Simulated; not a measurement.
HfN:

```
Hf N
1.0
     0.00000    2.25600    2.25600
     2.25600    0.00000    2.25600
     2.25600    2.25600    0.00000
Hf N
1 1
Direct
  0.02562 0.98128 0.99716
  0.41464 0.54688 0.54861
```

The cell isn't the ideal one: atoms moved at random, drawn with an rms of 0.1 Å.

| Property | Result |
| --- | --- |
| Program | unnamed code |
| Task | relaxation of cell and atoms |
| Functional | PBE |
| Dispersion | D4 |
| Potentials or basis | built-in PAW |
| Cutoff | 420 eV (not typed: the program's choice for these potentials) |
| k mesh | 8 × 8 × 8 |
| Occupations | fermi-dirac, width 0.1 eV |
| Spin | no spin polarisation |

At the start: volume 11.48 Å³/atom.

How do energy, volume and symmetry change on relaxing?

It ends after 8 steps and the volume is 11.57 Å³/atom (+0.7 %); space group Fm-3m (No. 225, to 0.05 Å).

The path:
| step | energy change (eV) | largest force (eV/Å) | volume (Å³) |
| --- | --- | --- | --- |
| 1 | 0.0000 | 3.7419 | 22.96 |
| 2 | -0.4718 | 1.4970 | 23.16 |
| 3 | -0.5681 | 0.0193 | 22.82 |
| 4 | -0.5719 | 0.0025 | 23.16 |
| 5 | -0.5721 | 0.0001 | 23.13 |
| 6 | -0.5724 | 0.0001 | 23.13 |
| 7 | -0.5724 | 0.0000 | 23.13 |
| 8 | -0.5725 | 0.0000 | 23.13 |

Final structure:
```
Hf N
1.0
     0.00002    2.26157    2.26157
     2.26158    0.00001    2.26158
     2.26158    2.26157    0.00001
Hf N
1 1
Direct
  0.97013 0.01408 0.02289
  0.47013 0.51408 0.52289
```

Caveat: the plane-wave basis is chosen anew once the cell has moved, so the energies of steps on either side of that aren't comparable; the pressure holds a Pulay correction of +0.5 GPa for the finite cutoff; pairwise dispersion overbinds metals, which lowers pressure and volume.

The PBE+D4 cell relaxation behind this (2 atoms in its input) needed 80 s (wall time) on one thread of Arm Neoverse V2, with a peak memory of 0.44 GiB. The command was `dft run input.yaml --threads 1 --pin off --max-ram 2560MiB --backend cpu --events-out ev --progress --plain --runs-dir out`. The host was shared with other jobs. The program was a development build.
